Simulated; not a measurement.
# BiSi7O16: the cost of one run

All numbers below are computed with an electronic-structure code (DFT PBEsol, scalar-relativistic, plane waves, PAW).

4 further runs of the same task are left out: 4 set aside as unsound or not needed.

## (1) Starting point

The cell holds 24 atoms (BiO16Si7): a = 7.045 Å, b = 7.045 Å, c = 7.335 Å, α = 90.00°, β = 90.00°, γ = 90.00°.

The coordinates of this cell stand in the input of its own run.

The host was relaxed before at PBEsol: a = 4.982 Å, b = 4.982 Å, c = 7.335 Å, α = 90.00°, β = 90.00°, γ = 90.00° (conventional cell), 15.171 Å³/atom.

Places, in fractions of the supercell: Bi in place of Si at (0.500, 0.000, 0.500). The start keeps the symmetry of the ideal site.

Earlier runs gave the host's free energy in this supercell, -13972.985 eV, its gap, 5.82 eV, and ε0 = 3.95.

## (2) Charge 0, atoms relaxed

The input, input.yaml:

```yaml
crystal:
  lattice:
    - [4.981749744, 4.981749744, 0.0]
    - [4.981749744, -4.981749744, 0.0]
    - [0.0, 0.0, -7.3354252818]
  atoms:
    - { symbol: Bi, position: [0.5, 0.0, 0.5], spin: 0.2 }
    - { symbol: Si, position: [0.5, 0.5, 0.0] }
    - { symbol: Si, position: [0.0, 0.5, 0.5] }
    - { symbol: Si, position: [0.0, 0.0, 0.0] }
    - { symbol: Si, position: [0.25, 0.25, 0.25] }
    - { symbol: Si, position: [0.25, 0.75, 0.75] }
    - { symbol: Si, position: [0.75, 0.75, 0.25] }
    - { symbol: Si, position: [0.75, 0.25, 0.75] }
    - { symbol: O, position: [0.1732143199, 0.4232143199, 0.375] }
    - { symbol: O, position: [0.1732143199, 0.9232143199, 0.875] }
    - { symbol: O, position: [0.6732143199, 0.9232143199, 0.375], spin: 0.2 }
    - { symbol: O, position: [0.6732143199, 0.4232143199, 0.875] }
    - { symbol: O, position: [0.4232143199, 0.3267856801, 0.125] }
    - { symbol: O, position: [0.4232143199, 0.8267856801, 0.625], spin: 0.2 }
    - { symbol: O, position: [0.9232143199, 0.8267856801, 0.125] }
    - { symbol: O, position: [0.9232143199, 0.3267856801, 0.625] }
    - { symbol: O, position: [0.0767856801, 0.1732143199, 0.125] }
    - { symbol: O, position: [0.0767856801, 0.6732143199, 0.625] }
    - { symbol: O, position: [0.5767856801, 0.6732143199, 0.125] }
    - { symbol: O, position: [0.5767856801, 0.1732143199, 0.625], spin: 0.2 }
    - { symbol: O, position: [0.3267856801, 0.0767856801, 0.375], spin: 0.2 }
    - { symbol: O, position: [0.3267856801, 0.5767856801, 0.875] }
    - { symbol: O, position: [0.8267856801, 0.5767856801, 0.375] }
    - { symbol: O, position: [0.8267856801, 0.0767856801, 0.875] }
  host:
    lattice:
      - [-2.490874872, 2.490874872, 3.6677126409]
      - [2.490874872, -2.490874872, 3.6677126409]
      - [2.490874872, 2.490874872, -3.6677126409]
    atoms:
      - { symbol: Si, position: [0.0, 0.0, 0.0] }
      - { symbol: Si, position: [0.75, 0.25, 0.5] }
      - { symbol: O, position: [0.375, 0.2214286398, 0.3464286398] }
      - { symbol: O, position: [0.9714286398, 0.625, 0.8464286398] }
      - { symbol: O, position: [0.7785713602, 0.125, 0.1535713602] }
      - { symbol: O, position: [0.875, 0.0285713602, 0.6535713602] }
basis:
  ecutwfc: 420
  xc_grid: 2
kpoints:
  mp_grid: { grid: [2, 2, 2], shift: [0.5, 0.5, 0.5] }
hamiltonian:
  xc: pbesol
scf:
  occupations: { method: gaussian, width: 0.02 }
  lower_state_search: "off"
output:
  forces: true
  stress: false
  eigenvalues: true
  populations: true
  charged_corrections:
    defect_position: [0.5, 0.0, 0.5]
    epsilon: [[3.8701, 0.0, 0.0], [0.0, 3.8701, 0.0], [0.0, 0.0, 4.095]]
  write_density: true
  write_potential: true
  elf: true
  volumetric_format: npy
magnetization:
  spin_polarized: true
relax:
  adjacent_minimum: "off"
  f_tol: 0.03
  max_steps: 40
```

Started as:

```sh
dft run input.yaml --threads 8 --pin off --max-ram 16384MiB --backend cpu --events-out ev --progress --plain --runs-dir out
```

What time and memory should one allow on 8 threads of Arm Neoverse V2, shared host?

About 13 s, with a peak of 0.71 GiB.
